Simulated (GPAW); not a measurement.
Runs of GPAW 26.7.0 on TaS2. It takes space group P-3m1 (No. 164, trigonal). Conventional cell: a = 3.350 Å, b = 3.350 Å, c = 5.860 Å, α = 90.00°, β = 90.00°, γ = 120.00°. Ta (site symmetry -3m) has 6 S at 2.43 Å as nearest neighbours. S (site symmetry 3m) has 3 Ta at 2.43 Å as nearest neighbours. 

```tsv
task	level	potentials or basis	spin	cell	k mesh	cutoff (eV)	smearing	maxiter	optimizer	fmax	max steps	band path	gap on the mesh (eV)	pressure (GPa)	relaxed volume (Å³/atom)	largest force (eV/Å)
relaxation of cell and atoms	PBE	GPAW PAW data sets (gpaw-data 1.2.1), pw	off	relaxed	9 × 9 × 5	600	fermi-dirac 0.05 eV	150	LBFGS	0.02 eV/Å	100	-	none	0.0	21.94	0.01
relaxation of cell and atoms	PBEsol+D4	PAW data sets generated in the run's folder for this functional, pw	off	relaxed	7 × 7 × 4	600	fermi-dirac 0.05 eV	150	BFGS	0.02 eV/Å	100	-	none	0.1	17.88	0.02
band structure	PBEsol	PAW data sets generated in the run's folder for this functional, pw	off	as given	9 × 9 × 5	600	fermi-dirac 0.05 eV	150	-	-	-	GMKGALHA,LM,KH	-	4.7	-	(c)
band structure	PBE	GPAW PAW data sets (gpaw-data 1.2.1), pw	SOC, no magnetisation	as given	7 × 7 × 4	600	fermi-dirac 0.05 eV	150	-	-	-	GMKGALHA,LM,KH	-	9.4	-	1.25
band structure	LDA	the program's PAW data sets (release 1.2.1) made for this functional, pw	off	as given	9 × 9 × 5	600	fermi-dirac 0.05 eV	150	-	-	-	GMKGALHA,LM,KH	-	1.3	-	0.77
relaxation of cell and atoms	BP86	PAW data sets generated in the run's folder for this functional, pw	off	relaxed	7 × 7 × 4	600	fermi-dirac 0.05 eV	150	BFGS	0.05 eV/Å	40	-	none	0.2	21.15	0.01
single point	PBE	GPAW PAW data sets (gpaw-data 1.2.1), pw	off	as given	7 × 7 × 4	500	fermi-dirac 0.05 eV	80	-	-	-	-	none	9.4	-	1.25
band structure	LDA	the program's PAW data sets (release 1.2.1) made for this functional, other valence, pw	off	as given	7 × 7 × 4	600	fermi-dirac 0.05 eV	150	-	-	-	GMKGALHA,LM,KH	-	3.8	-	1.07
relaxation of cell and atoms	LDA	the program's PAW data sets (release 1.2.1) made for this functional, pw	off	relaxed	9 × 9 × 5	600	fermi-dirac 0.05 eV	150	FIRE	0.01 eV/Å	40	-	none	0.0	17.88	-
band structure	optB88-vdW	GPAW PAW data sets (gpaw-data 1.2.1), pw	SOC, no magnetisation	as given	7 × 7 × 4	600	fermi-dirac 0.05 eV	150	-	-	-	GMKGALHA,LM,KH	-	-	-	1.48
band structure	PBE	GPAW PAW data sets (gpaw-data 1.2.1), pw	off	as given	9 × 9 × 5	600	fermi-dirac 0.05 eV	150	-	-	-	GMKGALHA,LM,KH	-	9.5	-	(b)
single point	PBE	GPAW PAW data sets (gpaw-data 1.2.1), pw	off	as given	9 × 9 × 5	600	gaussian 0.011 eV	150	-	-	-	-	none	9.5	-	(a)
```

Question: Estimate the missing entries.

Answer: (a) 1.30; (b) 1.28; (c) 1.04.

Caveats: this functional lacks dispersion, which binds the layers, so the pressure and a relaxed spacing across them are unreliable (some runs); the real-space grid changes only in steps as the cell moves (some runs); spin-orbit coupling is left out, which moves the levels of the heavy elements (some runs); forces of over 1 eV/Å show positions far from the minimum, so gaps and moduli don't describe the material at rest (some runs); spin-orbit coupling was added after a scalar SCF, so levels and gaps hold it while energy, forces, pressure and moments don't (some runs); this program's spin-orbit splittings come out too wide for heavy elements (some runs); the volume moved by over 15 % at a fixed basis, so the end points are rough (some runs).

A k mesh can miss the band edges, and rows without SOC leave out spin-orbit coupling on Ta.

A gap of «none» marks a metal or a gap under the smearing width.

The runs don't all hold the same shells in valence.

Run times: 12 timed runs behind this (inputs of 3 atoms) needed 14 s to 14 min of wall time each (median 53 s), on one thread of various AMD EPYC, Arm Neoverse and Intel Xeon processors. Of these: PBE single point (2 runs), 14 to 26 s each; LDA band structure (2 runs), 17 to 53 s each; PBE band structure (2 runs), 50 to 52 s each; BP86 cell relaxation, 1.9 min; PBEsol+D4 cell relaxation, 2.5 min; LDA cell relaxation, 14 min. The times give a sense of scale, and aren't a controlled comparison. The hosts were shared, so the times are rough.
